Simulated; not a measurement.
# Ni3Ge (Pm-3m): a series of runs

Runs on Ni3Ge. Level: PBEsol. Tasks: single point.

Everything below comes from runs of the program. Logs are shortened: lines on timing, memory, paths and dates and some standing lists are left out, and cuts for length are marked.

### 1 The crystal as given

It takes space group Pm-3m (No. 221, cubic). The conventional cell has a = 3.530 Å, b = 3.530 Å, c = 3.530 Å, α = 90.00°, β = 90.00°, γ = 90.00°. Ge (site symmetry m-3m) has 12 Ni at 2.50 Å as nearest neighbours. Ni (site symmetry 4/mmm) is surrounded by 4 Ge at 2.50 Å and 8 Ni at 2.50 Å.

The cell comes from a database or a generator and needn't be the stable form of this composition.

### 2 Single point, PBEsol, collinear spin, ferromagnetic start

Input file input.yaml:

```yaml
crystal:
  lattice:
    - [3.5303341067, 0.0, 0.0]
    - [0.0, 3.5303341067, 0.0]
    - [0.0, 0.0, 3.5303341067]
  atoms:
    - { symbol: Ge, position: [0.0, 0.0, 0.0] }
    - { symbol: Ni, position: [0.5, 0.5, 0.0], spin: 1.2666666667 }
    - { symbol: Ni, position: [0.0, 0.5, 0.5], spin: 1.2666666667 }
    - { symbol: Ni, position: [0.5, 0.0, 0.5], spin: 1.2666666667 }
hamiltonian:
  xc: pbesol
  pseudopotentials: { kind: paw }
magnetization:
  spin_polarized: true
  initial_magnetization: 3.8
  spin_locking: { lock_magnetization: hard }
kpoints:
  mp_grid: { grid: [6, 6, 6] }
scf:
  occupations: { method: fermi_dirac, width: 0.05 }
  lower_state_search: "off"
output:
  forces: true
  stress: true
  eigenvalues: true
```

Potentials or basis: built-in PAW.

On the command line:

```
dft run input.yaml --threads 2 --pin off --max-ram 5632MiB --backend cpu --events-out ev --progress --plain --runs-dir out
```

The log of the run:

```text
Warning: output.stress: scf.convergence.dr2_threshold = 1e-7 eV (the SCF's general default) is looser than the 4e-10 eV advised for a printed stress (1e-10 eV for each atom of the cell: 4). What an SCF threshold leaves in a stress goes as its square root, and in the free energy as the threshold itself, and one threshold admits the most on a small cell: of the crystals measured, under no hybrid functional and no lock of the moments, on runs that ended without the residual-converged pass, on stresses that held no estimate of that error, the worst erred by over 100 MPa in a component at 1e-7 eV an atom and by under 5 at 1e-10. Set scf.convergence.dr2_threshold to 4e-10 eV or tighter. The threshold is an SCF's pass mark: one that does not reach it within its budget of iterations ends unconverged, or closes short of it on a stop that the run arms, and scf.convergence.dr2_threshold's page says what that costs each kind of run
Warning: RAYON_NUM_THREADS=2 ignored (pool sized by the plan → 2); use --threads N
Engine: dft, aarch64-unknown-linux-gnu
Pseudopotentials: kind: paw
Pseudopotential: Ge, paw, valence charge 14, recommended cutoff 420 eV (normal), Ge.paw
Pseudopotential: Ni, paw, valence charge 18, recommended cutoff 420 eV (normal), Ni.paw
Functional definition: PBEsol
  exchange = pbesol_x
  correlation = pbesol_c
Crystal: 4 atoms, lattice volume = 43.999 Å³
Basis set: ecut = 420 eV, 847 PW (Γ), exchange–correlation on 48×48×48 points (8 copies of the dense FFT grid, shifted against one another)
Bands: 44, of which v1, the nominal top of the filled ones, is band 34 counted from 1 (33 counted from 0)
Symmetry: 48 space group operations
Space group: Pm-3m (ITA 221), of the structure as read, at distance tolerance 3.5e-5 Å
Magnetic group: BNS 221.92 (UNI 1594), of the structure as read, at distance tolerance 3.5e-5 Å
k-points: 20 of 216
Non-local potential: Ge, projectors of the file, l = 0: 2, l = 1: 2, l = 2: 3, l = 3: 1
Non-local potential: Ni, projectors of the file, l = 0: 3, l = 1: 2, l = 2: 3, l = 3: 1
PAW form: soft (Blöchl's): semilocal exchange-correlation on the pseudo side does not see the compensation charge
PAW frozen core: Ge, regenerated for the run's functional, and the local potential with it (the file was generated under x = pbe(κ = 0.804, μ = 0.2195149727645171), c = pbe(β = 0.06672455060314922))
PAW frozen core: Ni, regenerated for the run's functional, and the local potential with it (the file was generated under x = pbe(κ = 0.804, μ = 0.2195149727645171), c = pbe(β = 0.06672455060314922))
PAW one-centre angular grid: Ge, 590 points (default); XC on 64 Gauss nodes
PAW one-centre angular grid: Ni, 590 points (default); XC on 64 Gauss nodes
Initial density: superposition of atomic densities (chi_scale 0.1, normalization cell)
Starting moments: Σ|m| = 3.8 μB on 3 of 4 sites
Initial wavefunctions: pseudopotential atomic-orbital guess
Functional: x = pbesol(κ = 0.804, μ = 0.12345679012345678), c = pbesol(β = 0.046)
iter 1 solved again at ethr=1.07e-3 eV; its pass at ethr=3.10e-3 eV (dr2=7.28e-1 eV) is discarded
SCF iter   1: F=—  HF=-21667.824097 eV  |F-HF|=—  |Δ(HF+E_count)|=         —  Δρ=2.90e-2 (↑1.39e-2 ↓2.90e-2)  dr2=7.26e-1  dr2_m=5.06e-2  M=3.800 μB ∫|m|=3.801 μB  β_m=0.30  ethr=1.07e-3  ⟨swp⟩=1.4  Hψ=8028  notcnv=0
preconditioner: auto → Kerker (q_TF=auto, 2.934 Å⁻¹)  [metal: Δε(μ)=0.013 eV  Ē_g=14.427 eV  σ=0.050 eV  W_gap=0.06  n_scr=18 (ndim 8)  ℏωp=37.1 eV  f_vac=0.000  D(μ)=4.91/eV (n_scr^D=80)]
spin=Collinear: Kerker preconditioning applied to the charge; magnetization (m = ρ↑ − ρ↓) channel mixes plain (no charge-response kernel on spin).
SCF iter   2: F=—  HF=-21667.780234 eV  |F-HF|=—  |Δ(HF+E_count)|=   4.39e-2  Δρ=1.97e-2 (↑9.14e-3 ↓1.97e-2)  dr2=3.51e-1  dr2_m=2.52e-2  M=3.800 μB ∫|m|=3.802 μB  β_m=0.57  ethr=1.07e-3  ⟨swp⟩=2.0  Hψ=2129  notcnv=0
SCF iter   3: F=—  HF=-21667.762128 eV  |F-HF|=—  |Δ(HF+E_count)|=   1.81e-2  Δρ=1.32e-2 (↑9.16e-3 ↓1.32e-2)  dr2=1.86e-1  dr2_m=2.79e-3  M=3.800 μB ∫|m|=3.804 μB  β_m=0.50  ethr=5.16e-4  ⟨swp⟩=2.7  Hψ=2975  notcnv=0  defer=23
SCF iter   4: F=—  HF=-21667.726896 eV  |F-HF|=—  |Δ(HF+E_count)|=   3.52e-2  Δρ=3.64e-3 (↑1.94e-3 ↓3.64e-3)  dr2=9.33e-3  dr2_m=8.63e-4  M=3.800 μB ∫|m|=3.805 μB  β_m=0.56  ethr=2.74e-4  ⟨swp⟩=2.5  Hψ=2682  notcnv=0  defer=82
SCF iter   5: F=—  HF=-21667.725914 eV  |F-HF|=—  |Δ(HF+E_count)|=   9.82e-4  Δρ=2.19e-3 (↑9.07e-4 ↓2.19e-3)  dr2=2.63e-3  dr2_m=4.66e-4  M=3.800 μB ∫|m|=3.805 μB  β_m=0.78  ethr=1.37e-5  ⟨swp⟩=2.1  Hψ=2731  notcnv=0  defer=105
SCF iter   6: F=—  HF=-21667.725856 eV  |F-HF|=—  |Δ(HF+E_count)|=   5.81e-5  Δρ=1.24e-3 (↑5.67e-4 ↓1.24e-3)  dr2=8.85e-4  dr2_m=5.03e-5  M=3.800 μB ∫|m|=3.805 μB  β_m=0.79  ethr=3.87e-6  ⟨swp⟩=2.0  Hψ=2520  notcnv=0  defer=105
SCF iter   7: F=—  HF=-21667.725660 eV  |F-HF|=—  |Δ(HF+E_count)|=   1.96e-4  Δρ=1.87e-4 (↑1.67e-4 ↓1.87e-4)  dr2=2.80e-5  dr2_m=4.24e-7  M=3.800 μB ∫|m|=3.805 μB  β_m=0.90  ethr=1.30e-6  ⟨swp⟩=2.1  Hψ=2476  notcnv=0  defer=105
SCF iter   8: F=—  HF=-21667.725664 eV  |F-HF|=—  |Δ(HF+E_count)|=   3.95e-6  Δρ=1.02e-4 (↑7.59e-5 ↓1.02e-4)  dr2=8.73e-6  dr2_m=1.16e-7  M=3.800 μB ∫|m|=3.805 μB  β_m=0.94  ethr=4.12e-8  ⟨swp⟩=2.2  Hψ=2600  notcnv=0  defer=105
SCF iter   9: F=—  HF=-21667.725662 eV  |F-HF|=—  |Δ(HF+E_count)|=   1.60e-6  Δρ=2.26e-5 (↑1.04e-5 ↓2.26e-5)  dr2=2.51e-7  dr2_m=3.25e-8  M=3.800 μB ∫|m|=3.805 μB  β_m=0.97  ethr=1.28e-8  ⟨swp⟩=2.0  Hψ=2085  notcnv=0  defer=105
iter 10 met the thresholds in force, and the SCF goes on: an eigenvalue changes by 1.18 meV, over its tolerance of 0.50 meV (output.eigenvalues, Limitations)
SCF iter  10: F=-21667.725662 eV  HF=-21667.725662 eV  |F-HF|=5.90e-8  |Δ(HF+E_count)|=   3.11e-8  Δρ=8.16e-6 (↑5.85e-6 ↓8.16e-6)  dr2=5.68e-8  dr2_m=1.19e-9  M=3.800 μB ∫|m|=3.805 μB  β_m=0.91  ethr=1.47e-10  ⟨swp⟩=8.4  Hψ=7184  notcnv=0
iter 11 met the thresholds in force, and the SCF goes on: an eigenvalue changes by 0.62 meV, over its tolerance of 0.50 meV (output.eigenvalues, Limitations)
SCF iter  11: F=-21667.725662 eV  HF=-21667.725662 eV  |F-HF|=1.89e-8  |Δ(HF+E_count)|=   1.36e-8  Δρ=3.94e-6 (↑2.07e-6 ↓3.94e-6)  dr2=1.25e-8  dr2_m=5.10e-10  M=3.800 μB ∫|m|=3.805 μB  β_m=1.00  ethr=8.36e-11  ⟨swp⟩=2.0  Hψ=5444  notcnv=0
Mixer restart at iter 11: flushing history
SCF iter  12: F=-21667.725662 eV  HF=-21667.725662 eV  |F-HF|=2.47e-7  |Δ(HF+E_count)|=   4.19e-8  Δρ=1.69e-5 (↑1.05e-5 ↓1.69e-5)  dr2=2.31e-7  dr2_m=4.64e-9  M=3.800 μB ∫|m|=3.805 μB  β_m=1.00  ethr=1.84e-11  ⟨swp⟩=2.3  Hψ=3048  notcnv=0  κ⁻¹=1.0e0(r=1)
SCF iter  13: F=-21667.725662 eV  HF=-21667.725662 eV  |F-HF|=4.06e-9  |Δ(HF+E_count)|=   4.57e-8  Δρ=1.26e-6 (↑1.07e-6 ↓1.26e-6)  dr2=1.73e-9  dr2_m=3.08e-11  M=3.800 μB ∫|m|=3.805 μB  ethr=1.84e-11  ⟨swp⟩=2.0  Hψ=5633  notcnv=0
SCF 1 converged in 13 iterations: F = -21667.725662 eV  dr2 = 1.73e-9
SCF converged after 13 iterations
Stability checked in part: among states of this total moment the steps that led to this state did not find it unstable. No probe was made; neither looks for a lower state of another moment (fixed_total_moment; see scf.lower_state_search)
an eigenvalue changed by more than its tolerance at an iteration that met the thresholds in force, so the SCF went on 2 times, its first undamped step at iteration 11: the last check found none over its tolerance
Magnetization: 3.8000 μB (35.9000 up, 32.1000 down)
Absolute magnetization: 3.8006 μB (∫|ρ↑−ρ↓|, with the PAW one-centre terms)
Spin contamination: 0.0111 ħ² per cell (⟨S²⟩ above its minimum at these occupations)
Per-site moments (μB) at R_I (Å): [(0.23204387318422534, 1.0297333145144605), (1.1055573272856132, 1.0297333145144605), (1.1055573272856132, 1.0297333145144605), (1.1055573272856132, 1.0297333145144605)]
Free energy (F): -21667.725662 eV
Harris-Foulkes:  -21667.725662 eV  (|F-HF|=4.06e-9)
Internal energy: -21667.687716 eV  (E = F + TS)
E sigma→0 (E₀):  -21667.706689 eV
Entropy (-TS):   -0.037947 eV (-9.487 meV/atom)
Fermi energy:    19.250223 (↑ 20.574017, ↓ 17.926429) eV
--- Per-component energies (eV) ---
  E_band       = -852.750691
  E_kinetic    = 964.295921
  E_local      = -12140.562913  (includes V_loc(G=0)·N_el)
  E_nonlocal   = 2330.935373
  E_hartree    = 5135.634934
  E_xc         = -332.029686
  E_vxc        = -397.595958  (∫ρ·V_xc dr)
  E_paw        = -6763.177332  (= ΣΔE_a)
  E_vpaw       = -1881.090718  (= ΣTr[D̂ρ^β])
  E_aug_tail   = 0.001518  (compensation charges beyond the density's cutoff)
  E_ewald      = -10864.295333
  E_core_change = 1.509803  (= ΣΔE_core)
  E_smearing   = -0.037947  (= −TS)
  E_closure    = -0.000000  (closes the sum)
  Σ components = -21667.725662   (vs F -21667.725662, Δ=0.00e0)
--- Forces (eV/Å), atoms counted from 1 ---
  atom   1  Ge    -0.00000000    -0.00000000     0.00000000
  atom   2  Ni     0.00000000    -0.00000000     0.00000000
  atom   3  Ni     0.00000000    -0.00000000     0.00000000
  atom   4  Ni    -0.00000000    -0.00000000     0.00000000
  max |Σ_I F_I| component: 1.13e-28 eV/Å
--- Stress (GPa, compression-positive) ---
       12.331920      -0.000000       0.000000
       -0.000000      12.331920       0.000000
        0.000000       0.000000      12.331920
  P = ⅓ Tr σ = 12.3319 GPa (123.319 kbar)
--- Band table (eV; the first three rows and the last of 40) ---
  k-point 0 ↑: bands = ["-85.4005", "-85.3682", "-85.3682", "-45.9823", "-45.9823", "-45.9823", "-45.8967", "-45.8967", "-45.8967", "-45.8391", "-45.8391", "-45.8391", "-5.4509", "-5.4509", "-5.4373", "-5.4373", "-5.4373", "5.9434", "12.9707", "14.0383", "14.0383", "14.2413", "14.2413", "14.2413", "16.2106", "16.2106", "16.2106", "16.9736", "16.9736", "17.2508", "17.4346", "17.4346", "17.4346", "17.5065", "17.5065", "17.5065", "22.1539", "24.9441", "24.9441", "28.8882", "28.8882", "28.8882", "31.8094", "31.8094"]
  k-point 1 ↑: bands = ["-85.3986", "-85.3701", "-85.3682", "-45.9769", "-45.9769", "-45.9733", "-45.8983", "-45.8983", "-45.8971", "-45.8491", "-45.8430", "-45.8430", "-5.4496", "-5.4437", "-5.4373", "-5.4373", "-5.4369", "6.2604", "12.9733", "13.6806", "14.2365", "14.2510", "14.2510", "14.3047", "15.8355", "15.8355", "16.1367", "16.3950", "16.8870", "16.8870", "16.9699", "16.9801", "17.1311", "17.4349", "18.7260", "18.7260", "22.7941", "24.9566", "26.2659", "27.9738", "27.9738", "28.0747", "30.6452", "31.2160"]
  k-point 2 ↑: bands = ["-85.3937", "-85.3750", "-85.3682", "-45.9641", "-45.9641", "-45.9484", "-45.9032", "-45.9032", "-45.8979", "-45.8757", "-45.8510", "-45.8510", "-5.4470", "-5.4373", "-5.4373", "-5.4362", "-5.4293", "7.1318", "11.6673", "13.7405", "14.2281", "14.2281", "14.4500", "14.7302", "15.4970", "15.4970", "15.8091", "15.9706", "16.4815", "16.4815", "16.5956", "16.7427", "17.0162", "17.4354", "20.4595", "20.4595", "23.0550", "24.9938", "25.6222", "25.6222", "26.2420", "28.9938", "30.6253", "32.2963"]
  k-point 19 ↓: bands = ["-84.0880", "-84.0880", "-84.0880", "-44.7483", "-44.7277", "-44.7277", "-44.7277", "-44.5995", "-44.5995", "-44.5995", "-44.5588", "-44.5588", "-5.3817", "-5.3817", "-5.3817", "-5.3415", "-5.3415", "9.9871", "14.5016", "14.5016", "14.5016", "15.0148", "15.0148", "15.0148", "16.5367", "16.5367", "16.5367", "17.2277", "17.2277", "17.2277", "17.5337", "17.5337", "17.8090", "18.5462", "18.5462", "18.5462", "19.5469", "22.8863", "22.8863", "22.8863", "36.2275", "36.2275", "36.2275", "39.2949"]
```

It took 3.8 s on 2 threads of Arm Neoverse V2, shared host; peak memory 0.35 GiB.

Results:

```
Free energy     : -21667.7257 eV
Pressure        : 12.3 GPa
Net moment      : 3.80 μB per cell
Absolute moment : 3.80 μB per cell
Site moments    : Ge +0.23; Ni +1.11 μB
```

Caveat: the total moment is fixed, so each spin has its own Fermi level; the PAW data sets come from PBE, with cores solved anew for the run's functional, which leaves a small shift of forces and pressure; the thresholds are loose for stress.

### 3 Single point, PBEsol, collinear spin, ferromagnetic start

Input file input.yaml:

```yaml
crystal:
  lattice:
    - [3.5303341067, 0.0, 0.0]
    - [0.0, 3.5303341067, 0.0]
    - [0.0, 0.0, 3.5303341067]
  atoms:
    - { symbol: Ge, position: [0.0, 0.0, 0.0] }
    - { symbol: Ni, position: [0.5, 0.5, 0.0], spin: 1.5 }
    - { symbol: Ni, position: [0.0, 0.5, 0.5], spin: 1.5 }
    - { symbol: Ni, position: [0.5, 0.0, 0.5], spin: 1.5 }
hamiltonian:
  xc: pbesol
  pseudopotentials: { kind: paw }
magnetization:
  spin_polarized: true
  initial_magnetization: 4.5
  spin_locking: { lock_magnetization: hard }
kpoints:
  mp_grid: { grid: [6, 6, 6] }
scf:
  occupations: { method: fermi_dirac, width: 0.05 }
  lower_state_search: "off"
output:
  forces: true
  stress: true
  eigenvalues: true
```

Potentials or basis: built-in PAW.

On the command line:

```
dft run input.yaml --threads 2 --pin off --max-ram 5632MiB --backend cpu --events-out ev --progress --plain --runs-dir out
```

It took 3.5 s on 2 threads of Arm Neoverse V2, shared host; peak memory 0.35 GiB.

The run converged. Its results:

```
Free energy     : -21666.6735 eV
Pressure        : 18.0 GPa
Net moment      : 4.50 μB per cell
Absolute moment : 4.50 μB per cell
Site moments    : Ge +0.33; Ni +1.26 μB
```

Caveat: the total moment is fixed, so each spin has its own Fermi level; the PAW data sets come from PBE, with cores solved anew for the run's functional, which leaves a small shift of forces and pressure; the thresholds are loose for stress.

### 4 Single point, PBEsol, collinear spin, ferromagnetic start

Input file input.yaml:

```yaml
crystal:
  lattice:
    - [3.5303341067, 0.0, 0.0]
    - [0.0, 3.5303341067, 0.0]
    - [0.0, 0.0, 3.5303341067]
  atoms:
    - { symbol: Ge, position: [0.0, 0.0, 0.0] }
    - { symbol: Ni, position: [0.5, 0.5, 0.0], spin: 2.0 }
    - { symbol: Ni, position: [0.0, 0.5, 0.5], spin: 2.0 }
    - { symbol: Ni, position: [0.5, 0.0, 0.5], spin: 2.0 }
hamiltonian:
  xc: pbesol
  pseudopotentials: { kind: paw }
magnetization:
  spin_polarized: true
  initial_magnetization: 6.0
  spin_locking: { lock_magnetization: hard }
kpoints:
  mp_grid: { grid: [6, 6, 6] }
scf:
  occupations: { method: fermi_dirac, width: 0.05 }
  lower_state_search: "off"
output:
  forces: true
  stress: true
  eigenvalues: true
  write_density: true
  write_potential: true
  elf: true
  volumetric_format: npy
```

On the command line:

```
dft run input.yaml --threads 2 --pin off --max-ram 5632MiB --backend cpu --events-out ev --progress --plain --runs-dir out
```

It took 3.4 s on 2 threads of Arm Neoverse V2, shared host; peak memory 0.35 GiB.

It converged, with:

| Quantity | Value |
| --- | --- |
| Free energy | -21663.3188 eV |
| Pressure | 32.2 GPa |
| Net moment | 6.00 μB per cell |
| Absolute moment | 6.00 μB per cell |
| Site moments | Ge +0.48; Ni +1.60 μB |

Caveat: the pressure on the cell as given is tens of GPa; the total moment is fixed, so each spin has its own Fermi level; the PAW data sets come from PBE, with cores solved anew for the run's functional, which leaves a small shift of forces and pressure; the thresholds are loose for stress.

### 5 The runs side by side

```csv
fixed moment (μB),pressure (GPa),moment (μB)
3.8,12.3,3.80
4.5,18.0,4.50
6.0,32.2,6.00
```

Alike in all rows: task single point; level PBEsol; potentials or basis built-in PAW; spin collinear, ferromagnetic start; cell as given; k mesh 6 × 6 × 6; cutoff (eV) 420; smearing fermi-dirac 0.05 eV.

Caveats: the total moment is fixed, so each spin has its own Fermi level; the PAW data sets come from PBE, with cores solved anew for the run's functional, which leaves a small shift of forces and pressure; the thresholds are loose for stress; the pressure on the cell as given is tens of GPa (some runs).

Total energies depend on the potentials used, so only differences within one code and one set of settings carry meaning.
